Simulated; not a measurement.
# InRh (Pm-3m): notebook

One crystal, InRh, is run at these levels: BLYP+D3(BJ), PBE, PBE+D3(BJ); tasks: relaxation of cell and atoms, single point.

Program: an electronic-structure code. These are calculated values, not measurements. Logs are shortened: lines on timing, memory, paths and dates and some standing lists are left out, and cuts for length are marked.

## Step 1: Starting point

Symmetry: Pm-3m, No. 221, cubic system. The conventional cell has a = 3.196 Å, b = 3.196 Å, c = 3.196 Å, α = 90.00°, β = 90.00°, γ = 90.00°. In (site symmetry m-3m) has 8 Rh at 2.77 Å as nearest neighbours. Rh (site symmetry m-3m) is surrounded by 8 In at 2.77 Å.

## Step 2: Relaxation of cell and atoms, BLYP+D3(BJ)

The input, input.yaml:

```yaml
crystal:
  lattice:
    - [3.196, 0.0, 0.0]
    - [0.0, 3.196, 0.0]
    - [0.0, 0.0, 3.196]
  atoms:
    - { symbol: In, position: [0.5, 0.5, 0.5] }
    - { symbol: Rh, position: [0.0, 0.0, 0.0] }
hamiltonian:
  xc: blyp
  pseudopotentials: { kind: paw }
  dispersion: d3bj
kpoints:
  mp_grid: { grid: [8, 8, 8] }
scf:
  occupations: { method: fermi_dirac, width: 0.05 }
output:
  forces: true
  stress: true
  eigenvalues: true
  write_density: true
  write_potential: true
  elf: true
  volumetric_format: npy
relax:
  f_tol: 0.01
  max_steps: 40
  cell: { stress_tol: 0.05 }
```

Potentials or basis: built-in PAW.

Command:

```sh
> dft run input.yaml --threads 2 --pin off --max-ram 5632MiB --backend cpu --events-out ev --progress --plain --runs-dir out
```

Standard output:

```text
Warning: RAYON_NUM_THREADS=2 ignored (pool sized by the plan → 2); use --threads N
Engine: dft, x86_64-unknown-linux-gnu
Pseudopotentials: kind: paw
Pseudopotential: In, paw, valence charge 13, recommended cutoff 420 eV (normal), In.paw
Pseudopotential: Rh, paw, valence charge 17, recommended cutoff 420 eV (normal), Rh.paw
Functional definition: BLYP
  parameter beta = 0.0042
  parameter a = 0.04918
  parameter b = 0.132
  parameter c = 0.2533
  parameter d = 0.349
  exchange = b88_x(beta = beta)
  correlation = lyp_c(a = a, b = b, c = c, d = d)
Crystal: 2 atoms, lattice volume = 32.645 Å³
Basis set: ecut = 420 eV, 619 PW (Γ), exchange–correlation on 48×48×48 points (8 copies of the dense FFT grid, shifted against one another)
Bands: 19, of which v1, the nominal top of the filled ones, is band 15 counted from 1 (14 counted from 0)
Symmetry: 48 space group operations
Space group: Pm-3m (ITA 221), of the structure as read, at distance tolerance 3.2e-5 Å
k-points: 35 of 512
Non-local potential: In, projectors of the file, l = 0: 2, l = 1: 2, l = 2: 2, l = 3: 2
Non-local potential: Rh, projectors of the file, l = 0: 3, l = 1: 2, l = 2: 2, l = 3: 1
PAW form: soft (Blöchl's): semilocal exchange-correlation on the pseudo side does not see the compensation charge
PAW frozen core: In, regenerated for the run's functional, and the local potential with it (the file was generated under x = pbe(κ = 0.804, μ = 0.2195149727645171), c = pbe(β = 0.06672455060314922))
PAW frozen core: Rh, regenerated for the run's functional, and the local potential with it (the file was generated under x = pbe(κ = 0.804, μ = 0.2195149727645171), c = pbe(β = 0.06672455060314922))
PAW one-centre angular grid: In, 590 points (default); XC on 64 Gauss nodes
PAW one-centre angular grid: Rh, 590 points (default); XC on 64 Gauss nodes
Initial density: superposition of atomic densities (neutral atoms: chi_scale 0, normalization atom), corrected by the library's trained network
Initial wavefunctions: pseudopotential atomic-orbital guess
Functional: x = b88, c = lyp
SCF iter   1: F=—  HF=-12033.950957 eV  |F-HF|=—  |Δ(HF+E_count)|=         —  Δρ=1.24e-2  dr2=5.88e-2  ethr=1.77e-3  ⟨swp⟩=5.9  Hψ=2934  notcnv=0
preconditioner: auto → none  [metal: Δε(μ)=0.012 eV  Ē_g=13.819 eV  σ=0.050 eV  W_gap=0.06  n_scr=6 (ndim 8)  ℏωp=30.5 eV  f_vac=0.000  D(μ)=1.44/eV (n_scr^D=18)  sad-step TF]
SCF iter   2: F=—  HF=-12033.946370 eV  |F-HF|=—  |Δ(HF+E_count)|=   4.59e-3  Δρ=7.64e-3  dr2=2.44e-2  ethr=1.96e-4  ⟨swp⟩=1.6  Hψ=979  notcnv=0
SCF iter   3: F=—  HF=-12033.942972 eV  |F-HF|=—  |Δ(HF+E_count)|=   3.40e-3  Δρ=6.11e-4  dr2=1.21e-4  ethr=8.13e-5  ⟨swp⟩=2.0  Hψ=936  notcnv=0
SCF iter   4: F=—  HF=-12033.943012 eV  |F-HF|=—  |Δ(HF+E_count)|=   4.09e-5  Δρ=3.08e-4  dr2=2.48e-5  ethr=4.04e-7  ⟨swp⟩=2.0  Hψ=1024  notcnv=0
SCF iter   5: F=—  HF=-12033.943007 eV  |F-HF|=—  |Δ(HF+E_count)|=   5.24e-6  Δρ=4.94e-5  dr2=3.73e-7  ethr=8.26e-8  ⟨swp⟩=2.0  Hψ=886  notcnv=0
SCF iter   6: F=-12033.943008 eV  HF=-12033.943008 eV  |F-HF|=1.37e-8  |Δ(HF+E_count)|=   4.85e-7  Δρ=8.44e-6  dr2=2.20e-8  ethr=3.33e-10  ⟨swp⟩=9.1  Hψ=4454  notcnv=0
[... 41 lines left out ...]
iter 7 did not close the SCF: its close was put off for the readings that it lacked (scf_convergence_deferred on its scf_iter line)
SCF iter   7: F=-12033.944601 eV  HF=-12033.944601 eV  |F-HF|=5.46e-12  |Δ(HF+E_count)|=    0.00e0  Δρ=1.03e-9  dr2=7.05e-17  ethr=1.00e-12  ⟨swp⟩=1.0  Hψ=665  notcnv=0
SCF iter   8: F=-12033.944601 eV  HF=-12033.944601 eV  |F-HF|=0.00e0  |Δ(HF+E_count)|=  1.82e-12  Δρ=8.37e-11  dr2=1.73e-18  ethr=1.00e-12  ⟨swp⟩=2.0  Hψ=1770  notcnv=0
SCF 4 converged in 8 iterations: F = -12033.944601 eV  dr2 = 1.73e-18
relax step   4: F+E_penalty+E_count = -12033.94460073 eV  Δ(F+E_penalty+E_count) = -1.520e-4 eV  max|allowed force component| = 9.006e-30 eV/Å  Δτ_max = 0.0000 Å  P = -0.043 GPa  Ω = 32.975 Å³  stress off target by 4.25e-2 GPa  SCF on the basis re-selected at this cell (its energy is not comparable with the rows above)  (8 SCF iters)
basis re-selected at this cell: Δ(F+E_penalty+E_count) = -1.520e-4 eV, ΔP = -0.002 GPa vs the last step (what re-selecting the basis moved, of the pressure what is left beyond the Pulay correction that the steps carried, after the strain that the cell walked since its last selection, with what the two solves' SCF thresholds leave and, on support functions, any second-order correction that the steps lacked; it is no measure of the basis error at this ecutwfc). This SCF's stress stands 4.25e-2 GPa from its target on what of the cell is left free (relax.cell.stress_tol is 5.00e-2 GPa) and its largest allowed force component is 9.01e-30 eV/Å (relax.f_tol is 1.00e-2 eV/Å): within both
SCF converged after 8 iterations
Free energy (F): -12033.944601 eV
Harris-Foulkes:  -12033.944601 eV  (|F-HF|=0.00e0)
Internal energy: -12033.933736 eV  (E = F + TS)
E sigma→0 (E₀):  -12033.939169 eV
Entropy (-TS):   -0.010864 eV (-5.432 meV/atom)
Fermi energy:    18.517359 eV
--- Per-component energies (eV) ---
  E_band       = -64.787596
  E_kinetic    = 825.033506
  E_local      = -2640.931948  (includes V_loc(G=0)·N_el)
  E_nonlocal   = 723.694166
  E_hartree    = 988.326878
  E_xc         = -433.247237
  E_vxc        = -373.371950  (∫ρ·V_xc dr)
  E_paw        = -7780.705209  (= ΣΔE_a)
  E_vpaw       = -575.865977  (= ΣTr[D̂ρ^β])
  E_aug_tail   = 0.000851  (compensation charges beyond the density's cutoff)
  E_ewald      = -3713.447706
  E_disp       = -2.555977  (pairwise vdW)
  E_core_change = -0.101060  (= ΣΔE_core)
  E_smearing   = -0.010864  (= −TS)
  E_closure    = -0.000000  (closes the sum)
  Σ components = -12033.944601   (vs F -12033.944601, Δ=0.00e0)
--- Forces (eV/Å), atoms counted from 1 ---
  atom   1  In     0.00000000    -0.00000000    -0.00000000
  atom   2  Rh     0.00000000     0.00000000     0.00000000
  max |Σ_I F_I| component: 1.77e-29 eV/Å
--- Stress (GPa, compression-positive) ---
       -0.042535      -0.000000       0.000000
        0.000000      -0.042535      -0.000000
        0.000000      -0.000000      -0.042535
  P = ⅓ Tr σ = -0.0425 GPa (-0.425 kbar)
--- Band table (eV; the first three rows and the last of 35) ---
  k-point 0: bands = ["-59.5978", "-27.5223", "-27.5223", "-27.5223", "3.3497", "3.3497", "3.8255", "3.8255", "3.8255", "8.1867", "15.2000", "15.2000", "17.2662", "17.2662", "17.2662", "23.0990", "23.0990", "23.0990", "29.0923"]
  k-point 1: bands = ["-59.5973", "-27.5319", "-27.5217", "-27.5217", "3.3603", "3.4102", "3.8086", "3.8086", "3.8314", "8.4518", "15.1996", "15.2303", "17.0049", "17.0049", "17.2501", "21.7146", "23.6844", "23.6844", "29.5685"]
  k-point 2: bands = ["-59.5960", "-27.5548", "-27.5201", "-27.5201", "3.3860", "3.5559", "3.7682", "3.7682", "3.8457", "9.2383", "15.0531", "15.1984", "16.4856", "16.4856", "17.2111", "19.6623", "25.1751", "25.1751", "29.6178"]
  k-point 34: bands = ["-59.5874", "-27.5745", "-27.5745", "-27.5745", "3.5273", "3.5273", "3.5273", "4.0771", "4.0771", "13.8325", "13.8325", "13.8325", "18.0308", "18.0308", "18.4833", "22.9889", "22.9889", "22.9889", "24.1851"]
--- Relaxed structure (3 steps of the walk, 2 accepted, 1 SCFs on fresh bases) ---
  F+E_penalty+E_count = -12033.94460073 eV   max|allowed force component| = 9.006e-30 eV/Å   (the final SCF, on the basis selected at the relaxed cell)
  cell:  # Å, volume = 32.9755 Å³
    - [3.2067396564342947, -9.62964972193618e-35, 3.209883240645393e-35]
    - [-9.62964972193618e-35, 3.2067396564342947, 0.0]
    - [9.62964972193618e-35, 0.0, 3.2067396564342947]
  atoms:
    - { symbol: In, position: [0.5, 0.5, 0.5] }
    - { symbol: Rh, position: [1.2845327267526946e-48, -7.992648077572322e-48, 1.1418068682246173e-48] }
```

rho_z.tsv:

```text
# z_ang	rho[e/angstrom^3]
# format = dft-planar-average/11
# lattice	3.206739656	-0.000000000	0.000000000
# lattice	-0.000000000	3.206739656	0.000000000
# lattice	0.000000000	0.000000000	3.206739656
# sites	2
# site	49	1.603369828	1.603369828	1.603369828
# site	45	0.000000000	-0.000000000	0.000000000
0.000000	1.591127e0
0.133614	1.518419e0
0.267228	1.317241e0
0.400842	1.041380e0
0.534457	7.680544e-1
0.668071	5.603548e-1
[... 16 lines left out ...]
2.939511	1.317241e0
3.073126	1.518419e0
```

v_z.tsv:

```text
# z_ang	v_es[eV]	v_tot[eV]
# format = dft-planar-average/11
# xc	blyp
# density_cutoff_ev	1680
# datasets	In=:simpson_from_first_knot:soft:shift=-282499	Rh=:simpson_from_first_knot:soft:shift=-227136
# lattice	3.206739656	-0.000000000	0.000000000
# lattice	-0.000000000	3.206739656	0.000000000
# lattice	0.000000000	0.000000000	3.206739656
# sites	2
# site	49	1.603369828	1.603369828	1.603369828
# site	45	0.000000000	-0.000000000	0.000000000
0.000000	2.679667e0	-1.028194e1
0.133614	3.154262e0	-9.725756e0
0.267228	4.499588e0	-8.117870e0
0.400842	6.480218e0	-5.727258e0
0.534457	8.713798e0	-3.029644e0
0.668071	1.052934e1	-8.084152e-1
[... 16 lines left out ...]
2.939511	4.499588e0	-8.117870e0
3.073126	3.154262e0	-9.725756e0
```

It took 11 s on 2 threads of Intel Xeon at 2.50GHz (Skylake/Cascade Lake), shared host; peak memory 0.35 GiB.

Results:

```yaml
Free_energy: -12033.9446 eV
Relaxed_volume: 16.49 Å³/atom
Relaxed_cell: a = 3.207 Å, b = 3.207 Å, c = 3.207 Å, α = 90.00°, β = 90.00°, γ = 90.00°
Space_group_after_relaxing_to_0.05_Å: Pm-3m (No. 221)
Energy_gained_by_relaxing: 0.8 meV/atom
Ionic_steps: 3
Pressure_after_relaxing: 0.0 GPa
Band_gap_on_the_k_mesh: none (metal or under the smearing width)
```

The path:
| step | energy change (eV) | largest force (eV/Å) | volume (Å³) |
| --- | --- | --- | --- |
| 1 | 0.0000 | 0.0000 | 32.65 |
| 2 | -0.0014 | 0.0000 | 32.98 |
| 3 | -0.0016 | 0.0000 | 32.98 |

Final structure:
```cif
data_structure
_symmetry_space_group_name_H-M 'P 1'
_symmetry_Int_Tables_number 1
_cell_length_a 3.2067
_cell_length_b 3.2067
_cell_length_c 3.2067
_cell_angle_alpha 90.000
_cell_angle_beta 90.000
_cell_angle_gamma 90.000
_cell_volume 32.98
loop_
_atom_site_label
_atom_site_type_symbol
_atom_site_fract_x
_atom_site_fract_y
_atom_site_fract_z
_atom_site_occupancy
In1 In 0.50000 0.50000 0.50000 1
Rh1 Rh 0.00000 0.00000 0.00000 1
```

Caveat: the plane-wave basis is chosen anew once the cell has moved, so the energies of steps on either side of that aren't comparable; pairwise dispersion overbinds metals, which lowers pressure and volume; the PAW data sets come from PBE, with cores solved anew for the run's functional, which leaves a small shift of forces and pressure. Zero-point motion and thermal expansion aren't in these numbers.

## Step 3: Single point, PBE

The input, input.yaml:

```yaml
crystal:
  lattice:
    - [3.196, 0.0, 0.0]
    - [0.0, 3.196, 0.0]
    - [0.0, 0.0, 3.196]
  atoms:
    - { symbol: In, position: [0.5, 0.5, 0.5] }
    - { symbol: Rh, position: [0.0, 0.0, 0.0] }
hamiltonian:
  xc: pbe
  pseudopotentials: { kind: paw }
kpoints:
  mp_grid: { grid: [8, 8, 8] }
scf:
  occupations: { method: gaussian, width: 0.025 }
output:
  forces: true
  stress: true
  eigenvalues: true
```

Potentials or basis: built-in PAW.

Command:

```sh
> dft run input.yaml --threads 2 --pin off --max-ram 5632MiB --backend cpu --events-out ev --progress --plain --runs-dir out
```

Standard output:

```text
Warning: RAYON_NUM_THREADS=2 ignored (pool sized by the plan → 2); use --threads N
[... 4 set-up lines as earlier in the session ...]
Functional definition: PBE
  parameter kappa = 0.804
  parameter beta = 0.06672455060314922
  exchange = pbe_x(kappa = kappa, mu = beta*pi^2/3)
  correlation = pbe_c(beta = beta)
Crystal: 2 atoms, lattice volume = 32.645 Å³
Basis set: ecut = 420 eV, 619 PW (Γ), exchange–correlation on 48×48×48 points (8 copies of the dense FFT grid, shifted against one another)
Bands: 19, of which v1, the nominal top of the filled ones, is band 15 counted from 1 (14 counted from 0)
[... 2 set-up lines as earlier in the session ...]
k-points: 35 of 512
[... 7 set-up lines as earlier in the session ...]
Functional: x = pbe(κ = 0.804, μ = 0.2195149727645171), c = pbe(β = 0.06672455060314922)
SCF iter   1: F=—  HF=-12001.506395 eV  |F-HF|=—  |Δ(HF+E_count)|=         —  Δρ=1.51e-3  dr2=5.16e-4  ethr=1.77e-3  ⟨swp⟩=5.3  Hψ=2964  notcnv=0
preconditioner: auto → none  [insulator: Δε(μ)=0.048 eV  Ē_g=13.746 eV  σ=0.025 eV  W_gap=0.82  n_scr=6 (ndim 8)  ℏωp=30.5 eV  f_vac=0.000  D(μ)=1.42/eV (n_scr^D=18)  ε∞_Penn≈5.9]
SCF iter   2: F=—  HF=-12001.507026 eV  |F-HF|=—  |Δ(HF+E_count)|=   6.31e-4  Δρ=6.21e-4  dr2=3.95e-5  ethr=1.72e-6  ⟨swp⟩=3.1  Hψ=1683  notcnv=0
SCF iter   3: F=—  HF=-12001.507092 eV  |F-HF|=—  |Δ(HF+E_count)|=   6.60e-5  Δρ=1.81e-4  dr2=2.38e-6  ethr=1.32e-7  ⟨swp⟩=2.1  Hψ=899  notcnv=0
SCF iter   4: F=—  HF=-12001.507099 eV  |F-HF|=—  |Δ(HF+E_count)|=   7.18e-6  Δρ=3.10e-5  dr2=1.48e-7  ethr=7.92e-9  ⟨swp⟩=2.0  Hψ=1039  notcnv=0
iter 5 did not close the SCF: its close was put off for the readings that it lacked (scf_convergence_deferred on its scf_iter line)
SCF iter   5: F=-12001.507099 eV  HF=-12001.507099 eV  |F-HF|=1.68e-9  |Δ(HF+E_count)|=   4.79e-8  Δρ=6.78e-6  dr2=6.97e-9  ethr=4.93e-10  ⟨swp⟩=2.0  Hψ=942  notcnv=0
SCF iter   6: F=-12001.507099 eV  HF=-12001.507099 eV  |F-HF|=2.00e-11  |Δ(HF+E_count)|=   4.50e-9  Δρ=5.87e-7  dr2=2.92e-11  ethr=2.32e-11  ⟨swp⟩=2.6  Hψ=2213  notcnv=0
SCF 1 converged in 6 iterations: F = -12001.507099 eV  dr2 = 2.92e-11
SCF converged after 6 iterations
Free energy (F): -12001.507099 eV
Harris-Foulkes:  -12001.507099 eV  (|F-HF|=2.00e-11)
Internal energy: -12001.506641 eV  (E = F + TS)
E sigma→0 (E₀):  -12001.506870 eV
Entropy (-TS):   -0.000458 eV (-0.229 meV/atom)
Fermi energy:    18.244574 eV
--- Per-component energies (eV) ---
  E_band       = -73.002864
  E_kinetic    = 823.369700
  E_local      = -2618.895868  (includes V_loc(G=0)·N_el)
  E_nonlocal   = 725.337306
  E_hartree    = 978.566981
  E_xc         = -438.587765
  E_vxc        = -379.926761  (∫ρ·V_xc dr)
  E_paw        = -7745.371729  (= ΣΔE_a)
  E_vpaw       = -580.022135  (= ΣTr[D̂ρ^β])
  E_aug_tail   = 0.000900  (compensation charges beyond the density's cutoff)
  E_ewald      = -3725.926164
  E_smearing   = -0.000458  (= −TS)
  E_closure    = -0.000000  (closes the sum)
  Σ components = -12001.507099   (vs F -12001.507099, Δ=0.00e0)
--- Forces (eV/Å), atoms counted from 1 ---
  atom   1  In     0.00000000    -0.00000000     0.00000000
  atom   2  Rh    -0.00000000     0.00000000    -0.00000000
  max |Σ_I F_I| component: 5.00e-30 eV/Å
--- Stress (GPa, compression-positive) ---
        6.288759       0.000000       0.000000
       -0.000000       6.288759       0.000000
        0.000000       0.000000       6.288759
  P = ⅓ Tr σ = 6.2888 GPa (62.888 kbar)
--- Band table (eV; the first three rows and the last of 35) ---
  k-point 0: bands = ["-59.9465", "-27.8688", "-27.8688", "-27.8688", "3.1996", "3.1996", "3.7030", "3.7030", "3.7030", "7.7729", "14.8333", "14.8333", "16.9924", "16.9924", "16.9924", "22.8296", "22.8296", "22.8296", "29.2375"]
  k-point 1: bands = ["-59.9459", "-27.8788", "-27.8682", "-27.8682", "3.2113", "3.2630", "3.6851", "3.6851", "3.7092", "8.0405", "14.8322", "14.8604", "16.7227", "16.7227", "16.9756", "21.4536", "23.4270", "23.4270", "29.4993"]
  k-point 2: bands = ["-59.9446", "-27.9028", "-27.8665", "-27.8665", "3.2397", "3.4154", "3.6423", "3.6423", "3.7243", "8.8353", "14.6720", "14.8295", "16.1887", "16.1887", "16.9352", "19.4049", "24.9436", "24.9436", "29.0923"]
  k-point 34: bands = ["-59.9354", "-27.9232", "-27.9232", "-27.9232", "3.3855", "3.3855", "3.3855", "3.9685", "3.9685", "13.4385", "13.4385", "13.4385", "17.7625", "17.7625", "18.5389", "22.5204", "22.5204", "22.5204", "23.9064"]
```

Run time: 1.9 s. Hardware: 2 threads of Intel Xeon at 2.50GHz (Skylake/Cascade Lake), shared host; peak memory 0.33 GiB.

What came out:

```
Free energy            : -12001.5071 eV
Pressure               : 6.3 GPa
Band gap on the k mesh : none (metal or under the smearing width)
```

## Step 4: Single point, PBE

Edit input.yaml of step 3 so:

```diff
@@ -14,3 +14,3 @@
 scf:
-  occupations: { method: gaussian, width: 0.025 }
+  occupations: { method: gaussian, width: 0.026 }
 output:
```

Command:

```sh
> dft run input.yaml --threads 2 --pin off --max-ram 5632MiB --backend cpu --events-out ev --progress --plain --runs-dir out
```

Wall time 1.8 s (2 threads of Intel Xeon at 2.50GHz (Skylake/Cascade Lake), shared host); peak memory 0.33 GiB.

Results (log left out):

```
Free energy            : -12001.5071 eV
Pressure               : 6.3 GPa
Band gap on the k mesh : none (metal or under the smearing width)
```

Levels at points of the mesh, in eV from the Fermi level:
| k point | band 12 | band 13 | band 14 | band 15 | band 16 | band 17 | band 18 | band 19 |
| --- | --- | --- | --- | --- | --- | --- | --- | --- |
| (0.00, 0.00, 0.00) | -3.41 | -1.25 | -1.25 | -1.25 | 4.58 | 4.58 | 4.58 | 10.99 |
| (0.00, 0.00, -0.50) | -3.42 | -2.65 | -2.65 | -1.37 | 0.03 | 10.10 | 10.77 | 10.77 |
| (0.00, -0.50, -0.50) | -2.35 | -2.35 | -1.82 | -1.82 | -0.54 | 2.92 | 3.63 | 10.00 |
| (-0.50, -0.50, -0.50) | -4.81 | -0.48 | -0.48 | 0.29 | 4.28 | 4.28 | 4.28 | 5.66 |

## Step 5: Relaxation of cell and atoms, PBE+D3(BJ)

Edit input.yaml of step 4 so:

```diff
@@ -11,2 +11,3 @@
   pseudopotentials: { kind: paw }
+  dispersion: d3bj
 kpoints:
@@ -14,3 +15,3 @@
 scf:
-  occupations: { method: gaussian, width: 0.026 }
+  occupations: { method: fermi_dirac, width: 0.05 }
 output:
@@ -19 +20,5 @@
   eigenvalues: true
+relax:
+  f_tol: 0.01
+  max_steps: 40
+  cell: { stress_tol: 0.05 }
```

Command:

```sh
> dft run input.yaml --threads 2 --pin off --max-ram 5632MiB --backend cpu --events-out ev --progress --plain --runs-dir out
```

Wall time 7.7 s (2 threads of Intel Xeon at 2.50GHz (Skylake/Cascade Lake), shared host); peak memory 0.35 GiB.

The run converged. Its results:

| Property | Result |
| --- | --- |
| Free energy | -12002.6064 eV |
| Relaxed volume | 16.39 Å³/atom |
| Relaxed cell | a = 3.201 Å, b = 3.201 Å, c = 3.201 Å, α = 90.00°, β = 90.00°, γ = 90.00° |
| Space group after relaxing (to 0.05 Å) | Pm-3m (No. 221) |
| Energy gained by relaxing | 0.2 meV/atom |
| Ionic steps | 3 |
| Pressure after relaxing | 0.0 GPa |
| Band gap on the k mesh | none (metal or under the smearing width) |

Step by step:
```csv
step,energy change (eV),largest force (eV/Å),volume (Å³)
1,0.0000,0.0000,32.65
2,-0.0002,0.0000,32.79
3,-0.0003,0.0000,32.79
```

Final structure:
```
In Rh
1.0
     3.20056    0.00000    0.00000
     0.00000    3.20056    0.00000
     0.00000    0.00000    3.20056
In Rh
1 1
Direct
  0.50000 0.50000 0.50000
  0.00000 0.00000 0.00000
```

Levels at points of the mesh, in eV from the Fermi level:
```csv
k point,band 13,band 14,band 15,band 16,band 17,band 18
"(0.00, 0.00, 0.00)",-1.24,-1.24,-1.24,4.58,4.58,4.58
"(0.00, 0.00, -0.50)",-2.63,-2.63,-1.36,0.03,10.09,10.73
"(0.00, -0.50, -0.50)",-2.34,-1.81,-1.81,-0.54,2.89,3.61
"(-0.50, -0.50, -0.50)",-0.48,-0.48,0.27,4.27,4.27,4.27
```

Caveat: the plane-wave basis is chosen anew once the cell has moved, so the energies of steps on either side of that aren't comparable; pairwise dispersion overbinds metals, which lowers pressure and volume. Zero-point motion and thermal expansion aren't in these numbers.

## Step 6: Summary

```tsv
task	level	cell	smearing	gap on the mesh (eV)	pressure (GPa)	relaxed volume (Å³/atom)
relaxation of cell and atoms	BLYP+D3(BJ)	relaxed	fermi-dirac 0.05 eV	none	0.0	16.49
single point	PBE	as given	gaussian 0.025 eV	none	6.3	-
single point	PBE	as given	gaussian 0.026 eV	none	6.3	-
relaxation of cell and atoms	PBE+D3(BJ)	relaxed	fermi-dirac 0.05 eV	none	0.0	16.39
```

Alike in all rows: potentials or basis built-in PAW; no spin polarisation; k mesh 8 × 8 × 8; cutoff (eV) 420.

Caveats: the plane-wave basis is chosen anew once the cell has moved, so the energies of steps on either side of that aren't comparable (some runs); pairwise dispersion overbinds metals, which lowers pressure and volume (some runs); the PAW data sets come from PBE, with cores solved anew for the run's functional, which leaves a small shift of forces and pressure (some runs).

Total energies depend on the potentials used, so only differences within one code and one set of settings carry meaning.
